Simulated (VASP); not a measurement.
## MnBr2 under changes of volume

One of the cells (26.597 Å³/atom); the others are scaled copies at fixed shape and fractional positions:

```
Br Mn
1.0
     3.84530    0.00000    0.00000
    -1.92265    3.33013    0.00000
     0.00000    0.00000    6.23099
Br Mn
2 1
Direct
  0.66667 0.33333 0.75000
  0.33333 0.66667 0.25000
  0.00000 0.00000 0.00000
```

* Program: VASP 6.6.1
* Functional: PBEsol
* Potentials or basis: VASP PAW PBE potentials, release 64 (Br, Mn_pv)
* Cutoff: 520 eV
* k mesh: 8 × 8 × 5
* Occupations: fermi-dirac, width 0.05 eV
* Spin: collinear spin, ferromagnetic start
* Starting moments: [0.0, 0.0, 4.0] μB

```tsv
volume (Å³/atom)	energy over the lowest point (meV/atom)	pressure (GPa)	gap on the mesh (eV)	largest force (eV/Å)
24.511	?	?	?	?
25.032	0.00	0.5	1.19	0.165
25.554	0.03	-0.5	1.28	0.282
26.597	8.75	-2.1	1.43	0.491
27.118	16.81	-2.8	1.49	0.583
27.640	27.00	-3.4	1.56	0.668
```

Q: What does the run at 24.511 Å³/atom give?

A: Energy over the lowest point 3.33 meV/atom; pressure 1.6 GPa; gap on the mesh 1.11 eV; largest force 0.038 eV/Å.

Worked out: A Birch-Murnaghan fit of order 3 (a polynomial in V^(-2/3)) to the other rows has its minimum at 25.29 Å³/atom with B0 = V·E''(V) = 47 GPa and B' = 4.6 at fixed shape and positions, which overstates the stiffness. It gives 3.33 meV/atom at 24.511 Å³/atom, against the run's 3.33, and -dE/dV = 1.6 GPa, against 1.6. A straight line through the other rows of the gap, of slope 3.7 eV per unit of ln V, extrapolates to 1.12 eV, against the run's 1.11.

Energies are extrapolated to zero smearing.

Caveats: the PAW data sets were made with another functional, which shifts forces and pressure a little; an odd mesh through Γ misses points on the zone boundary, where band edges often lie; the cell's inner coordinates are idealised or old, which leaves forces on the atoms; this functional lacks dispersion, which binds the layers, so the pressure and a relaxed spacing across them are unreliable. Spin-orbit coupling on Br is left out.

Run times: 6 timed runs behind this (PBEsol equation of state; inputs of 3 atoms) took 75 to 98 s of wall time each (median 86 s), on one MPI rank of Intel Xeon 6975P-C (Granite Rapids). Launch command: `mpirun -np 1 vasp_std > vasp.out`. The hosts were shared, so the times are rough.
